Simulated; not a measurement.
## CuPd (Skaergaardite): equation of state with LDA

The system is CuPd (Skaergaardite).

```xyz
2
Lattice="2.9880 0.0000 0.0000 0.0000 2.9880 0.0000 0.0000 0.0000 2.9880" Properties=species:S:1:pos:R:3 pbc="T T T"
Pd    1.4940    1.4940    1.4940
Cu    0.0000    0.0000    0.0000
```

```yaml
Program: an electronic-structure code
Task: equation of state
Functional: LDA
Potentials_or_basis: all-electron LAPW, scalar-relativistic
Basis_error_allowed: 0.001 eV/atom
k_mesh: 9 × 9 × 9
Occupations: fermi-dirac, width 0.05 eV
Spin: no spin polarisation
```

```
Equilibrium volume : 12.58 Å³/atom (rough: see the caveat)
Bulk modulus       : 207 GPa (rough)
```

Energy against volume, from the lowest point:
```tsv
volume (Å³/atom)	energy (meV/atom)
12.538	0.00
12.805	2.54
13.072	11.61
13.339	26.41
13.605	46.20
13.872	70.34
14.139	98.29
```

All runs of the series together: 86 s on 1 thread of Arm Neoverse V2, on a shared host.

Caveat: the minimum lies near or beyond the end of the volumes run.
